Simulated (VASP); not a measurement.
Input of a VASP 6.6.1 run:

INCAR

```
ALGO     = Fast           # electronic algorithm
EDIFF    = 1E-6           # SCF threshold, eV
ENCUT    = 520            # plane-wave cutoff, eV
GGA      = PE             # functional
ISIF     = 2              # what is computed and relaxed
ISMEAR   = -1             # smearing method
ISPIN    = 2              # spin polarisation
LASPH    = True           # aspherical terms in the spheres
LCHARG   = False          # write CHGCAR
LMAXMIX  = 4              # l up to which the mixer works
LORBIT   = 11             # projections on sites
LREAL    = False          # projectors in reciprocal space
LWAVE    = False          # write WAVECAR
MAGMOM   = 4.5 0 0        # initial moments
NELM     = 100            # most SCF steps
PREC     = Accurate       # precision mode
SIGMA    = 0.05           # smearing width, eV
```

Contents of KPOINTS:

```
k-points
0
Gamma
  10 10 10
```

POSCAR

```
FeO2
1.0
    1.4958539147      0.8636316603      4.9211385085
   -1.4958539147      0.8636316603      4.9211385085
    0.0000000000     -1.7272633207      4.9211385085
Fe O
1 2
Direct
    0.5000000000      0.5000000000      0.5000000000
    0.2320840000      0.2320840000      0.2320840000
    0.7679160000      0.7679160000      0.7679160000
```

Potentials or basis: VASP PAW PBE potentials, release 64 (Fe, O).

Command:

```console
$ cat potpaw_PBE.64/Fe/POTCAR potpaw_PBE.64/O/POTCAR > POTCAR
$ mpirun -np 1 vasp_std > vasp.out
```

Task: Estimate the band gap on the k mesh.

Result: None (metal or under the smearing width).

Task: Predict the net moment.

Result: 2.00 μB per cell.

Task: What does it give for the pressure?

Result: -18.5 GPa.

Forces on the atoms (eV/Å):
```
Fe   0.000  0.000  0.000
O    0.000  0.000 -1.232
O    0.000  0.000  1.232
```

Caveat: a cell with one magnetic atom can't hold antiferromagnetic order, which such compounds often take; semilocal functionals often make such compounds metallic where correlation or magnetic order opens a gap, which also shifts bond lengths; forces of over 1 eV/Å show positions far from the minimum, so gaps and moduli don't describe the material at rest. With open d or f shells a metallic result of PBE can be an artefact of self-interaction; +U or a hybrid may open a gap.

The PBE single point behind this (3 atoms in its input) needed 6.3 min on one MPI rank of AMD EPYC 9R14 (Zen 4). The host was shared with other jobs, which can slow a run.
